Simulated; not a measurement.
The system is TiPd.

```
Pd Ti
1.0
     3.18000    0.00000    0.00000
     0.00000    3.18000    0.00000
     0.00000    0.00000    3.18000
Pd Ti
1 1
Direct
  0.00000 0.00000 0.00000
  0.50000 0.50000 0.50000
```

* Program: an electronic-structure code
* Task: relaxation of cell and atoms
* Functional: BLYP
* Dispersion: D3(BJ)
* Potentials or basis: built-in PAW
* Cutoff: 420 eV (not typed: the program's choice for these potentials)
* k mesh: 8 × 8 × 8
* Occupations: fermi-dirac, width 0.05 eV
* Spin: no spin polarisation

At the start: volume 16.08 Å³/atom.

**Question.** How do energy, volume and symmetry change on relaxing?

**Answer.** It ends after 5 steps and the volume is 15.08 Å³/atom (-6.2 %); space group Pm-3m (No. 221, to 0.05 Å).

Step by step:
```csv
step,energy change (eV),largest force (eV/Å),volume (Å³)
1,0.0000,0.0000,32.16
2,-0.0632,0.0000,30.39
3,-0.0642,0.0000,30.13
4,-0.0642,0.0000,30.16
5,-0.0635,0.0000,30.16
```

Final structure:
```
Pd Ti
1.0
     3.11277    0.00000    0.00000
     0.00000    3.11277    0.00000
     0.00000    0.00000    3.11277
Pd Ti
1 1
Cartesian
  0.0000 0.0000 0.0000
  1.5564 1.5564 1.5564
```

Caveat: the plane-wave basis is chosen anew once the cell has moved, so the energies of steps on either side of that aren't comparable; the PAW data sets come from PBE, with cores solved anew for the run's functional, which leaves a small shift of forces and pressure.

Time and hardware: the BLYP+D3(BJ) cell relaxation behind this (2 atoms in its input) took 1.4 s on 2 threads of AMD EPYC 9R45 (Zen 5), with a peak memory of 0.39 GiB. Launch command: `dft run input.yaml --threads 2 --pin off --max-ram 5632MiB --backend cpu --events-out ev --progress --plain --runs-dir out`. The host was shared with other jobs. The program was a development build.
